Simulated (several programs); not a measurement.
## What each method gives for Na3OBr (Pm-3m)

Na3OBr (Pm-3m) from a database structure, relaxed with r2SCAN in the unnamed code, was computed with several methods. Space group Pm-3m (No. 221), cubic; a = 4.536 Å in the conventional setting, 18.66 Å³ an atom. Around Na lie 2 O at 2.27 Å and 4 Br at 3.21 Å; around Br lie 12 Na at 3.21 Å; around O lie 6 Na at 2.27 Å. (Simulation; spin polarisation is off.)

```xyz
5
Lattice="4.5358 0.0000 0.0000 0.0000 4.5358 0.0000 0.0000 0.0000 4.5358" Properties=species:S:1:pos:R:3 pbc="T T T"
Na    0.0000    2.2679    2.2679
Na    2.2679    0.0000    2.2679
Na    2.2679    2.2679    0.0000
Br    0.0000    0.0000    0.0000
O     2.2679    2.2679    2.2679
```

Gaps and times are for a single point on this cell; volume and bulk modulus come from each method's own relaxation or energy curve at fixed shape. Times are rough, from shared hosts (Arm Neoverse V1; Arm Neoverse V2), and each method has its own mesh and cell size. A dagger marks a closed or tiny gap in a crystal that DFT finds insulating: a failure of the method or a wrong SCF state. The energy curve of GFN1-xTB (tblite) is jagged, so its SCF state, and with it the gap, is in doubt. PM6 (MOPAC), PM7 (MOPAC), GFN1-xTB (tblite), GFN2-xTB (tblite) treat a cluster of cells at its zone centre, which samples few k points: where these miss a band edge, the gap comes out too large for that reason alone. Gaps from k meshes are read at a limited set of points (mesh, symmetry points, PBE's band edges), so each method's own least gap may be somewhat smaller. xTB and the PM methods were fitted mostly to molecules, and can miss a solid's gap by electronvolts. Minimal bases can be far off for gaps. Times of the plane-wave rungs are withheld (a dash), since they come from other jobs, hosts and meshes; the meshes of hybrids and Hartree-Fock don't converge their gaps to the digits shown. GLLB-SC's gap includes the derivative discontinuity. d marks a direct gap, i an indirect one (no mark: not told apart), a dash a value that wasn't computed or didn't pass its checks.

```
                          method              kind  gap (eV)  own volume (Å³/atom)  bulk modulus (GPa)  atoms computed  processor time
                          PBEsol         semilocal         –                 18.75                   –               5               –
light PBE (260 eV, its own mesh)  light plane-wave    1.99 d                     –                   –               5          0.75 s
                     PM7 (MOPAC)    semi-empirical     13.17                     –                   –         cluster               –
                     PM6 (MOPAC)    semi-empirical      9.74                     –                   –         cluster               –
               GFN1-xTB (tblite)     tight binding     0.05†                     –                   –         cluster               –
                             PBE         semilocal    2.02 d                 19.55                  31               5               –
               GFN2-xTB (tblite)     tight binding     0.02†                     –                   –         cluster               –
                             LDA         semilocal    1.87 d                 17.56                   –               5               –
                          r2SCAN         semilocal    2.61 d                 18.66                  36               5               –
                  PBE/SZV (CP2K)       small basis    0.83 d                     –                   –               5               –
                  GLLB-SC (GPAW)   model potential      5.66                     –                   –               5               –
                 PBE/DZVP (CP2K)       small basis    2.01 d                     –                   –               5               –
                         PBE+SOC         semilocal    2.00 d                     –                   –               5               –
                           HSE06            hybrid    3.38 d                     –                   –               5               –
                            PBE0            hybrid    4.09 d                     –                   –               5               –
                        DDH-PBE0            hybrid    4.62 d                     –                   –               5               –
                         r2SCAN0            hybrid    4.47 d                     –                   –               5               –
```

Against HSE06 (3.38 eV) and with closed or daggered gaps left aside, the nearest gap at the points sampled is that of PBE0 (+0.71 eV) and the farthest that of PM7 (MOPAC) (+9.79 eV). HSE06 is only a yardstick of convenience, and nearness to it can be luck.

Volumes against r2SCAN's: PBEsol +0.5 %, PBE +4.7 %, LDA -5.9 %.

Only the rows marked +SOC include spin-orbit coupling.
